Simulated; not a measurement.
# LaH3 (Fm-3m): settings compared

The runs below take LaH3 through relaxation of cell and atoms, with PBE, PBE+D3(BJ).

All numbers are computed with an electronic-structure code; they aren't measurements. Logs are shortened: lines on timing, memory, paths and dates and some standing lists are left out, and cuts for length are marked.

### 1 The crystal as given

Symmetry: Fm-3m, No. 225, cubic system. Conventional cell: a = 5.573 Å, b = 5.573 Å, c = 5.573 Å, α = 90.00°, β = 90.00°, γ = 90.00°. La (site symmetry m-3m) is surrounded by 8 H at 2.41 Å. H (site symmetry -43m) is surrounded by 4 La at 2.41 Å and 4 H at 2.41 Å. Around H (site symmetry m-3m) lie 8 H at 2.41 Å.

The cell comes from a database or a generator and needn't be the stable form of this composition.

### 2 Relaxation of cell and atoms, PBE

input.yaml reads:

```yaml
crystal:
  lattice:
    - [0.0, 2.78647945, 2.78647945]
    - [2.78647945, 0.0, 2.78647945]
    - [2.78647945, 2.78647945, 0.0]
  atoms:
    - { symbol: La, position: [0.0, 0.0, 0.0] }
    - { symbol: H, position: [0.25, 0.25, 0.25] }
    - { symbol: H, position: [0.75, 0.75, 0.75] }
    - { symbol: H, position: [0.5, 0.5, 0.5] }
hamiltonian:
  xc: pbe
  pseudopotentials: { kind: paw }
kpoints:
  mp_grid: { grid: [8, 8, 8] }
scf:
  occupations: { method: fermi_dirac, width: 0.05 }
output:
  forces: true
  stress: true
  eigenvalues: true
relax:
  f_tol: 0.01
  max_steps: 40
  cell: { stress_tol: 0.05 }
```

Potentials or basis: built-in PAW.

Command:

```bash
dft run input.yaml --threads 2 --pin off --max-ram 5632MiB --backend cpu --events-out ev --progress --plain --runs-dir out
```

Output:

```text
Warning: RAYON_NUM_THREADS=2 ignored (pool sized by the plan → 2); use --threads N
Engine: dft, aarch64-unknown-linux-gnu
Pseudopotentials: kind: paw
Pseudopotential: La, paw, valence charge 11, recommended cutoff 420 eV (normal), La.paw
Pseudopotential: H, paw, valence charge 1, recommended cutoff 420 eV (normal), H.paw
Functional definition: PBE
  parameter kappa = 0.804
  parameter beta = 0.06672455060314922
  exchange = pbe_x(kappa = kappa, mu = beta*pi^2/3)
  correlation = pbe_c(beta = beta)
Crystal: 4 atoms, lattice volume = 43.271 Å³
Basis set: ecut = 420 eV, 869 PW (Γ), exchange–correlation on 54×54×54 points (8 copies of the dense FFT grid, shifted against one another)
Bands: 11, of which v1, the nominal top of the filled ones, is band 7 counted from 1 (6 counted from 0)
Symmetry: 48 space group operations
Space group: Fm-3m (ITA 225), of the structure as read, at distance tolerance 3.5e-5 Å
k-points: 29 of 512
Non-local potential: La, projectors of the file, l = 0: 3, l = 1: 2, l = 2: 2, l = 3: 3
Non-local potential: H, projectors of the file, l = 0: 2, l = 1: 1
PAW form: soft (Blöchl's): semilocal exchange-correlation on the pseudo side does not see the compensation charge
PAW one-centre angular grid: La, 590 points (default); XC on 64 Gauss nodes
PAW one-centre angular grid: H, 110 points (default); XC on 64 Gauss nodes
Initial density: superposition of atomic densities (neutral atoms: chi_scale 0, normalization atom), corrected by the library's trained network
Initial wavefunctions: pseudopotential atomic-orbital guess
Functional: x = pbe(κ = 0.804, μ = 0.2195149727645171), c = pbe(β = 0.06672455060314922)
SCF iter   1: F=—  HF=-6299.992503 eV  |F-HF|=—  |Δ(HF+E_count)|=         —  Δρ=2.85e-3  dr2=2.48e-3  ethr=1.77e-3  ⟨swp⟩=3.8  Hψ=1488  notcnv=0
preconditioner: auto → none  [insulator: Δε(μ)=0.585 eV  Ē_g=11.865 eV  σ=0.050 eV  W_gap=0.91  n_scr=14 (ndim 8)  ℏωp=19.6 eV  f_vac=0.000  D(μ)=0.07/eV (n_scr^D=0)  ε∞_Penn≈3.7]
SCF iter   2: F=—  HF=-6299.992277 eV  |F-HF|=—  |Δ(HF+E_count)|=   2.26e-4  Δρ=1.09e-3  dr2=1.60e-4  ethr=1.77e-5  ⟨swp⟩=2.6  Hψ=724  notcnv=0
SCF iter   3: F=—  HF=-6299.992519 eV  |F-HF|=—  |Δ(HF+E_count)|=   2.42e-4  Δρ=3.63e-4  dr2=1.55e-5  ethr=1.14e-6  ⟨swp⟩=2.3  Hψ=475  notcnv=0
SCF iter   4: F=—  HF=-6299.992552 eV  |F-HF|=—  |Δ(HF+E_count)|=   3.22e-5  Δρ=5.79e-5  dr2=1.92e-6  ethr=1.11e-7  ⟨swp⟩=2.0  Hψ=502  notcnv=0
iter 5 did not close the SCF: its close was put off for the readings that it lacked (scf_convergence_deferred on its scf_iter line)
SCF iter   5: F=-6299.992551 eV  HF=-6299.992551 eV  |F-HF|=2.31e-8  |Δ(HF+E_count)|=   5.09e-7  Δρ=1.14e-5  dr2=2.05e-8  ethr=1.37e-8  ⟨swp⟩=2.1  Hψ=489  notcnv=0
SCF iter   6: F=-6299.992551 eV  HF=-6299.992551 eV  |F-HF|=8.29e-10  |Δ(HF+E_count)|=   2.77e-8  Δρ=1.75e-6  dr2=5.32e-10  ethr=1.46e-10  ⟨swp⟩=2.6  Hψ=1164  notcnv=0
the search or the solves at the SCF's close seem to have found levels that the self-consistency loop had missed (the run counts 1). By its estimate they hold under 1e-12 electrons; where the run keeps them, the occupations were computed again with them
SCF 1 converged in 6 iterations: F = -6299.992551 eV  dr2 = 5.32e-10
[... 28 lines left out ...]
SCF iter   3: F=—  HF=-6299.992610 eV  |F-HF|=—  |Δ(HF+E_count)|=   3.14e-9  Δρ=4.66e-7  dr2=5.42e-11  ethr=2.40e-12  ⟨swp⟩=3.0  Hψ=547  notcnv=0
SCF iter   4: F=-6299.992610 eV  HF=-6299.992610 eV  |F-HF|=3.64e-12  |Δ(HF+E_count)|=  3.82e-11  Δρ=1.06e-7  dr2=3.05e-12  ethr=1.00e-12  ⟨swp⟩=4.0  Hψ=1021  notcnv=0
SCF 4 converged in 4 iterations: F = -6299.992610 eV  dr2 = 3.05e-12
relax step   4: F+E_penalty+E_count = -6299.99260956 eV  Δ(F+E_penalty+E_count) = +6.643e-5 eV  max|allowed force component| = 2.747e-18 eV/Å  Δτ_max = 0.0000 Å  P = -0.002 GPa  Ω = 43.177 Å³  stress off target by 2.23e-3 GPa  SCF on the basis re-selected at this cell (its energy is not comparable with the rows above)  (4 SCF iters)
basis re-selected at this cell: Δ(F+E_penalty+E_count) = +6.643e-5 eV, ΔP = -0.001 GPa vs the last step (what re-selecting the basis moved, of the pressure what is left beyond the Pulay correction that the steps carried, after the strain that the cell walked since its last selection, with what the two solves' SCF thresholds leave and, on support functions, any second-order correction that the steps lacked; it is no measure of the basis error at this ecutwfc). This SCF's stress stands 2.23e-3 GPa from its target on what of the cell is left free (relax.cell.stress_tol is 5.00e-2 GPa) and its largest allowed force component is 2.75e-18 eV/Å (relax.f_tol is 1.00e-2 eV/Å): within both
SCF converged after 4 iterations
Free energy (F): -6299.992610 eV
Harris-Foulkes:  -6299.992610 eV  (|F-HF|=3.64e-12)
Internal energy: -6299.991804 eV  (E = F + TS)
E sigma→0 (E₀):  -6299.992207 eV
Entropy (-TS):   -0.000806 eV (-0.201 meV/atom)
Fermi energy:    10.733781 eV
--- Per-component energies (eV) ---
  E_band       = -46.668737
  E_kinetic    = 232.014032
  E_local      = -327.257672  (includes V_loc(G=0)·N_el)
  E_nonlocal   = 100.464627
  E_hartree    = 98.788121
  E_xc         = -166.778248
  E_vxc        = -183.076107  (∫ρ·V_xc dr)
  E_paw        = -5418.618165  (= ΣΔE_a)
  E_vpaw       = -66.386447  (= ΣTr[D̂ρ^β])
  E_aug_tail   = -0.003406  (compensation charges beyond the density's cutoff)
  E_ewald      = -818.601094
  E_smearing   = -0.000806  (= −TS)
  E_closure    = 0.000000  (closes the sum)
  Σ components = -6299.992610   (vs F -6299.992610, Δ=0.00e0)
--- Forces (eV/Å), atoms counted from 1 ---
  atom   1  La    -0.00000000    -0.00000000    -0.00000000
  atom   2  H      0.00000000     0.00000000     0.00000000
  atom   3  H     -0.00000000    -0.00000000    -0.00000000
  atom   4  H      0.00000000     0.00000000    -0.00000000
  max |Σ_I F_I| component: 7.23e-19 eV/Å
--- Stress (GPa, compression-positive) ---
       -0.002229      -0.000000      -0.000000
       -0.000000      -0.002229      -0.000000
       -0.000000      -0.000000      -0.002229
  P = ⅓ Tr σ = -0.0022 GPa (-0.022 kbar)
--- Band table (eV; the first three rows and the last of 29) ---
  k-point 0: bands = ["-22.7445", "-5.9737", "-5.9737", "-5.9737", "2.6105", "7.6021", "11.0001", "11.0001", "11.0001", "11.0214", "11.8178"]
  k-point 1: bands = ["-22.7263", "-6.1690", "-5.9925", "-5.9925", "2.9909", "7.1209", "10.2440", "11.0993", "11.0993", "11.5994", "11.7995"]
  k-point 2: bands = ["-22.6816", "-6.5988", "-6.0372", "-6.0372", "3.8568", "6.4845", "9.2448", "11.1389", "11.1389", "11.8109", "11.8109"]
  k-point 28: bands = ["-22.5758", "-6.7204", "-6.7204", "-6.3592", "5.8944", "6.2114", "6.2114", "11.0855", "11.9355", "11.9355", "12.2042"]
--- Relaxed structure (3 steps of the walk, 2 accepted, 1 SCFs on fresh bases) ---
  F+E_penalty+E_count = -6299.99260956 eV   max|allowed force component| = 2.747e-18 eV/Å   (the final SCF, on the basis selected at the relaxed cell)
  cell:  # Å, volume = 43.1766 Å³
    - [6.369215041119488e-35, 2.7844499436286294, 2.7844499436286294]
    - [2.7844499436286294, 1.273843008223896e-35, 2.7844499436286294]
    - [2.7844499436286294, 2.7844499436286294, 1.7833802115134564e-34]
  atoms:
    - { symbol: La, position: [2.868623913803332e-36, -3.329853641120731e-36, 4.724792328617254e-37] }
    - { symbol: H, position: [0.25, 0.25, 0.25] }
    - { symbol: H, position: [0.75, 0.75, 0.75] }
    - { symbol: H, position: [0.5, 0.5, 0.5] }
```

It took 3 s on 2 threads of Arm Neoverse V1, shared host; peak memory 0.31 GiB.

What came out:

```yaml
Free_energy: -6299.9926 eV
Relaxed_volume: 10.79 Å³/atom
Relaxed_cell: a = 3.938 Å, b = 3.938 Å, c = 3.938 Å, α = 60.00°, β = 60.00°, γ = 60.00°
Space_group_after_relaxing_to_0.05_Å: Fm-3m (No. 225)
Energy_gained_by_relaxing: 0.0 meV/atom
Ionic_steps: 3
Pressure_after_relaxing: 0.0 GPa
Band_gap_on_the_k_mesh: none (metal or under the smearing width)
```

Final structure:
```
La H
1.0
     0.00000    2.78445    2.78445
     2.78445    0.00000    2.78445
     2.78445    2.78445    0.00000
La H
1 3
Direct
  0.00000 0.00000 0.00000
  0.25000 0.25000 0.25000
  0.75000 0.75000 0.75000
  0.50000 0.50000 0.50000
```

Caveat: the plane-wave basis is chosen anew once the cell has moved, so the energies of steps on either side of that aren't comparable. Spin-orbit coupling is left out, which matters for the levels of La.

### 3 Relaxation of cell and atoms, PBE+D3(BJ)

Edit input.yaml of step 2 so:

```diff
@@ -13,2 +13,3 @@
   pseudopotentials: { kind: paw }
+  dispersion: d3bj
 kpoints:
```

Potentials or basis: built-in PAW.

Command:

```bash
dft run input.yaml --threads 2 --pin off --max-ram 5632MiB --backend cpu --events-out ev --progress --plain --runs-dir out
```

Run time: 3.9 s. Hardware: 2 threads of Arm Neoverse V1, shared host; peak memory 0.31 GiB.

The run converged. Its results:

```yaml
Free_energy: -6300.7048 eV
Relaxed_volume: 10.44 Å³/atom
Relaxed_cell: a = 3.894 Å, b = 3.894 Å, c = 3.894 Å, α = 60.00°, β = 60.00°, γ = 60.00°
Space_group_after_relaxing_to_0.05_Å: Fm-3m (No. 225)
Energy_gained_by_relaxing: 3.4 meV/atom
Ionic_steps: 4
Pressure_after_relaxing: 0.0 GPa
Band_gap_on_the_k_mesh: none (metal or under the smearing width)
```

The path:
| step | energy change (eV) | largest force (eV/Å) | volume (Å³) |
| --- | --- | --- | --- |
| 1 | 0.0000 | 0.0000 | 43.27 |
| 2 | -0.0144 | 0.0000 | 41.88 |
| 3 | -0.0146 | 0.0000 | 41.76 |
| 4 | -0.0135 | 0.0000 | 41.76 |

Final structure:
```
La H
1.0
     0.00000    2.75374    2.75374
     2.75374    0.00000    2.75374
     2.75374    2.75374    0.00000
La H
1 3
Cartesian
  0.0000 0.0000 0.0000
  1.3769 1.3769 1.3769
  4.1306 4.1306 4.1306
  2.7537 2.7537 2.7537
```

Levels at points of the mesh, in eV from the Fermi level:
| k point | band 3 | band 4 | band 5 | band 6 | band 7 | band 8 | band 9 | band 10 | band 11 |
| --- | --- | --- | --- | --- | --- | --- | --- | --- | --- |
| (0.00, 0.00, 0.00) | -16.58 | -16.58 | -8.21 | -3.19 | 0.28 | 0.28 | 0.28 | 0.35 | 1.18 |
| (0.00, 0.00, -0.50) | -16.72 | -16.72 | -6.24 | -4.08 | -2.32 | 0.11 | 0.11 | 1.27 | 1.27 |
| (0.00, -0.50, -0.50) | -16.97 | -16.97 | -5.85 | -5.65 | -3.11 | 1.27 | 1.27 | 1.38 | 1.61 |

Caveat: the plane-wave basis is chosen anew once the cell has moved, so the energies of steps on either side of that aren't comparable; pairwise dispersion overbinds metals, which lowers pressure and volume. The run has no spin-orbit coupling, so splittings on La are missing.
